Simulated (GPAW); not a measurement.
# PrTe (P1) in GPAW: single point with PBE

Aim: the single point of PrTe with PBE.

Program: GPAW 26.7.0. These are calculated values, not measurements. Logs are shortened: lines on timing, memory, paths and dates and some standing lists are left out, and cuts for length are marked. The log counts tension as positive stress, the text compression.

## Step 1: The cell of the first run

The typed cell holds 2 atoms: a = 3.908 Å, b = 3.908 Å, c = 3.908 Å, α = 90.00°, β = 90.00°, γ = 90.00°.

The cell comes from a database or a generator and needn't be the stable form of this composition.

## Step 2: Single point, PBE, collinear spin, ferromagnetic start (atoms moved at random, drawn with an rms of 0.05 Å)

run.py reads:

```python
from ase.dft.bandgap import bandgap
from ase.io import read, write
from ase.units import GPa
from gpaw import GPAW, PW

atoms = read('PrTe.xyz')
atoms.set_initial_magnetic_moments([2.0, 0.0])

calc = GPAW(mode=PW(800),
            xc='PBE',
            kpts={'size': (7, 7, 7), 'gamma': True},
            occupations={'name': 'fermi-dirac', 'width': 0.05},
            nbands=22,
            convergence={'density': 1e-05, 'energy': 1e-05},
            maxiter=150,
            txt='gpaw.txt')
atoms.calc = calc
energy = atoms.get_potential_energy()
forces = atoms.get_forces()
stress = atoms.get_stress()
calc.write('gs.gpw')
write('result.traj', atoms)
print(f'Energy: {energy:.6f} eV')
print('Forces (eV/A):')
print(forces.round(4))
print('Stress (GPa):', (stress / GPa).round(3))
print('Moments:', calc.get_magnetic_moments().round(3))
print('Fermi level:', round(calc.get_fermi_level(), 4), 'eV')
print(f'Gap: {bandgap(calc)[0]:.4f} eV, direct: {bandgap(calc, direct=True)[0]:.4f} eV')
```

PrTe.xyz reads:

```xyz
2
Lattice="3.9075680000 0.0000000000 0.0000000000 0.0000000000 3.9075680000 0.0000000000 0.0000000000 0.0000000000 3.9075680000" Properties=species:S:1:pos:R:3 pbc="T T T"
Pr    -0.0586017973      0.0271888581      0.0320733181
Te     1.9414634381      1.9158376072      1.9199327384
```

Potentials or basis: GPAW PAW data sets (gpaw-data 1.2.1), pw.

On the command line:

```sh
$ OMP_NUM_THREADS=1 python run.py
```

gpaw.txt:

```text
__  _  _
 | _ |_)|_||  |
 |__||  | ||/\| - 26.7.0

Input parameters:
  mode=PW(ecut=800.0),
  convergence={'density': 1e-05, 'energy': 1e-05},
  kpts=MonkhorstPack(size=(7, 7, 7), gamma=True),
  maxiter=150,
  nbands=22,
  occupations=Occupations(name='fermi-dirac', width=0.05),
  xc=XC(name='PBE')

Diagonalizing LCAO Hamiltonian
Converting LCAO to pw mode
   .---------.
  /|         |
 * |         |
 | |         |
 | |   Te    |
 | .---------.
 |/         /
 *---------Pr

Atoms  # Å, Bohr magnetons
|   | symbol |         x |        y |        z |    initial magnetic moments |
|---|--------|-----------|----------|----------|-----------------------------|
| 0 |     Pr | -0.058602 | 0.027189 | 0.032073 | ( 0.0000,  0.0000,  2.0000) |
| 1 |     Te |  1.941463 | 1.915838 | 1.919933 | ( 0.0000,  0.0000,  0.0000) |

Unit cell  # Å
| periodic |        x |        y |        z |  lengths |    angles |
|----------|----------|----------|----------|----------|-----------|
|      yes | 3.907568 | 0.000000 | 0.000000 | 3.907568 | 90.000000 |
|      yes | 0.000000 | 3.907568 | 0.000000 | 3.907568 | 90.000000 |
|      yes | 0.000000 | 0.000000 | 3.907568 | 3.907568 | 90.000000 |

Number of symmetries: 1
Symmetry operations  # r_c * U_cc + t_c -> r_c
|   | kind |            matrix            |
|---|------|------------------------------|
| 0 |  E   |  1, 0, 0,  0, 1, 0,  0, 0, 1 |

BZ-sampling:
  Number of BZ points: 343
  Number of IBZ points: 172

  Monkhorst-Pack size: [7, 7, 7]
  Monkhorst-Pack shift: [0, 0, 0]

K-points  # in reciprocal-cell coordinates
|     |                                coordinates |     weight |
|-----|--------------------------------------------|------------|
|   0 | (  0.00000000,   0.00000000,   0.00000000) | 0.00291545 |
|   1 | (  0.00000000,   0.00000000,   0.14285714) | 0.00583090 |
|   2 | (  0.00000000,   0.00000000,   0.28571429) | 0.00583090 |
|   3 | (  0.00000000,   0.00000000,   0.42857143) | 0.00583090 |
|   4 | (  0.00000000,   0.14285714,  -0.42857143) | 0.00583090 |
|   5 | (  0.00000000,   0.14285714,  -0.28571429) | 0.00583090 |
|   6 | (  0.00000000,   0.14285714,  -0.14285714) | 0.00583090 |
|   7 | (  0.00000000,   0.14285714,   0.00000000) | 0.00583090 |
|   8 | (  0.00000000,   0.14285714,   0.14285714) | 0.00583090 |
|   9 | (  0.00000000,   0.14285714,   0.28571429) | 0.00583090 |
| ... |                                            |            |
| 171 | (  0.42857143,   0.42857143,   0.42857143) | 0.00583090 |

Plane wave coefficients: 3083
Cutoff: 800.0 eV

Spin-components: 2 (collinear spins)
Bands:           22
Projectors:      13
Spin-degeneracy: 1
Datatype:        complex128

Parallelization:
  kpt:    1
  domain: 1
  band:   1

Density:
  Valence electrons: 19.0
  Components: 2
  Grid points: [27 27 27]
  Charge: 0.0  # |e|

Potential:
  Grid points: [27 27 27]

species:
  Pr:
    name:    Praseodymium
    Z:       59.0
    valence: 13
    core:    46
    charge:  0.0  # [|e|]
    compensation charges:
      type: gauss
      rc: 0.35  # [Å]
      lmax: 2
    cutoffs:
      filter: 1.17  # [Å]
      core: 2.12  # [Å]
    projectors
    | kind |    occ | energy [eV] | rcut [Å] |
    |------|--------|-------------|----------|
    |   5s |  2.000 |     -39.028 |    1.164 |
    |   6s |  2.000 |      -3.462 |    1.164 |
    |   5p |  6.000 |     -21.474 |    1.164 |
    |   6p |  0.000 |      -1.245 |    1.164 |
    |   5d |  0.000 |      -2.024 |    1.164 |
    |   4f |  3.000 |      -1.247 |    1.164 |
    |    d |        |      25.188 |    1.164 |
    |    f |        |      25.964 |    1.164 |

    Using partial waves for Pr as LCAO basis

  Te:
    name:    Tellurium
    Z:       52.0
    valence: 6
    core:    46
    charge:  0.0  # [|e|]
    compensation charges:
      type: gauss
      rc: 0.36  # [Å]
      lmax: 2
    cutoffs:
      filter: 2.09  # [Å]
      core: 3.17  # [Å]
    projectors
    | kind |    occ | energy [eV] | rcut [Å] |
    |------|--------|-------------|----------|
    |   5s |  2.000 |     -15.089 |    1.180 |
    |   5p |  4.000 |      -5.955 |    1.196 |
    |    s |        |      12.123 |    1.180 |
    |    p |        |      21.256 |    1.196 |
    |    d |        |       0.000 |    1.238 |

    Using partial waves for Te as LCAO basis

Reference energy: -436150.230623  # eV

eigensolver:
  PPCG
  Converge bands: occupied
  niter=2

density mixing:
  MSR1-Mixer
  Pratt-step length: 0.05
  Maximum mixing coefficient: 0.75
  Old densities: 10
  SVD Regularization: 0.005
  Good broyden scale: 1.0
  Trust region scale: 1.0
  Backstep threshold: 4.0
  History deletion threshold: 6.0
  Fourier metric: weight=20.0, sigma=0.015

occupation numbers:
  Fermi-Dirac:
    width: 0.0500  # eV

poisson solver:
  ecut: 6400.0  # eV

xc functional:
  name: PBE with 2 nearest neighbor stencil

convergence criteria:
- Maximum integral of absolute [dens]ity change: 1e-05 electrons / valence electron
- Maximum [total energy] change in last 3 cyles: 1e-05 eV / valence electron
- Maximum integral of absolute [eigenst]ate change: 4e-08 eV^2 / valence electron
maximum number of iterations: 150

SCF iterations
|iter     | |      energy | eigst |  dens |  magmom |
|---------|-|-------------|-------|-------|---------|
|iter:   1| |  -18.956884 | -0.08 |       |  +2.0026|
|iter:   2| |  -14.669408 | -1.55 | -0.47 |  +1.9278|
|iter:   3| |  -47.364350 | +0.79 | -0.53 |  +1.2577|
|iter:   4| |  -11.224063 | -0.14 | -0.02 |  +1.6071|
|iter:   5| |  -10.997273 | -1.16 | -0.76 |  +1.7800|
|iter:   6| |  -10.876732 | -1.99 | -1.14 |  +1.8292|
|iter:   7| |  -10.901612 | -2.33 | -1.01 |  +2.1416|
|iter:   8| |  -10.969612 | -2.59 | -1.34 |  +2.6588|
|iter:   9| |  -11.001304 | -2.79 | -1.60 |  +3.0396|
|iter:  10| |  -10.982657 | -2.55 | -1.67 |  +2.8507|
|iter:  11| |  -10.981249 | -3.77 | -1.89 |  +2.8276|
|iter:  12| |  -10.985236 | -4.29 | -2.01 |  +2.8766|
|iter:  13| |  -10.989542 | -3.87 | -2.07 |  +2.9406|
|iter:  14| |  -10.989775 | -4.82 | -2.17 |  +2.9548|
|iter:  15| |  -10.989929 | -4.91 | -2.55 |  +2.9723|
|iter:  16| |  -10.989816c| -5.96 | -2.95 |  +2.9602|
|iter:  17| |  -10.989854c| -6.42 | -3.58 |  +2.9596|
|iter:  18| |  -10.989844c| -7.59c| -3.79 |  +2.9590|
|iter:  19| |  -10.989849c| -7.93c| -4.25 |  +2.9586|
|iter:  20| |  -10.989850c| -8.29c| -4.76 |  +2.9585|
|iter:  21| |  -10.989850c| -8.50c| -4.83 |  +2.9585|
|iter:  22| |  -10.989849c| -8.57c| -5.28c|  +2.9585|

Converged in 22 steps
Energy contributions relative to reference atoms: (reference = -436150.230623)

Energy contributions:
  Kinetic:         -33.555490
  Coulomb:          26.169900
  Zero:              1.983997
  External:          0.000000
  Xc:               -5.529192
  Entropy:          -0.118130
  Spinorbit:         0.000000
  ----------------------------
  Free energy:     -11.048914
  Extrapolated:    -10.989849

dipole moment: (22.515968, -23.525641, -23.369917)  # |e|*Ang

Total magnetic moment: (0.000000, 0.000000, 2.958507)

Local magnetic moments
|        x |        y |         z |
|----------|----------|-----------|
| 0.000000 | 0.000000 |  2.301574 |  # Pr   0
| 0.000000 | 0.000000 | -0.060547 |  # Te   1

Fermi level: 9.707
Eigenvalues  # (at kpt = [0.000, 0.000, 0.000])
| band index |      eig [eV] | occ [0-1] |      eig [eV] | occ [0-1] |
|------------|---------------|-----------|---------------|-----------|
|          0 |       -26.645 |     1.000 |       -25.420 |     1.000 |
|        ... |               |           |               |           |
|          2 |        -8.496 |     1.000 |        -7.477 |     1.000 |
|          3 |        -8.495 |     1.000 |        -7.477 |     1.000 |
|          4 |        -2.454 |     1.000 |        -2.430 |     1.000 |
|          5 |         8.067 |     1.000 |         8.353 |     1.000 |
|          6 |         8.104 |     1.000 |         8.370 |     1.000 |
|          7 |         8.219 |     1.000 |         8.408 |     1.000 |
[... 8 lines left out ...]
|         16 |        10.239 |     0.000 |        11.834 |     0.000 |
|         17 |        11.640 |     0.000 |        12.531 |     0.000 |
|        ... |               |           |               |           |
|         21 |        17.822 |     0.000 |        18.240 |     0.000 |

No gap
No difference between direct/indirect transitions

Forces  # eV/Ang
|        x |        y |        z |
|----------|----------|----------|
|  0.10525 | -0.14688 | -0.14860 |  # Pr   0
| -0.10526 |  0.14689 |  0.14861 |  # Te   1

Stress tensor  # eV/Ang^3
|        x |         y |         z |
|----------|-----------|-----------|
| 0.004166 |  0.000720 |  0.000729 |
| 0.000720 |  0.004261 | -0.001022 |
| 0.000729 | -0.001022 |  0.004265 |

# Writing to gs.gpw (mode='')
```

Wall time 16 min (1 thread of Intel Xeon Platinum 8259CL at 2.50GHz (Skylake/Cascade Lake), shared host); peak memory 0.73 GiB.

Results:

* Free energy: -11.0489 eV
* Pressure: -0.7 GPa
* Largest force: 0.234 eV/Å
* Band gap on the k mesh: none (metal or under the smearing width)
* Net moment: 2.96 μB per cell
* Site moments: Pr +2.30; Te -0.06 μB

Forces on the atoms (eV/Å):
```
Pr   0.105 -0.147 -0.149
Te  -0.105  0.147  0.149
```

Stress tensor (GPa, compression positive):
```
-0.67 -0.12 -0.12
-0.12 -0.68  0.16
-0.12  0.16 -0.68
```

Caveat: one-centre terms of the f shell are cut off; the magnetic or orbital state may not be the lowest; spin-orbit coupling is left out, which moves the levels of the heavy elements; without U or exact exchange the f levels are misplaced, which can close gaps and shift moments and volumes. The state reached can hang on the start; a lower one may exist.
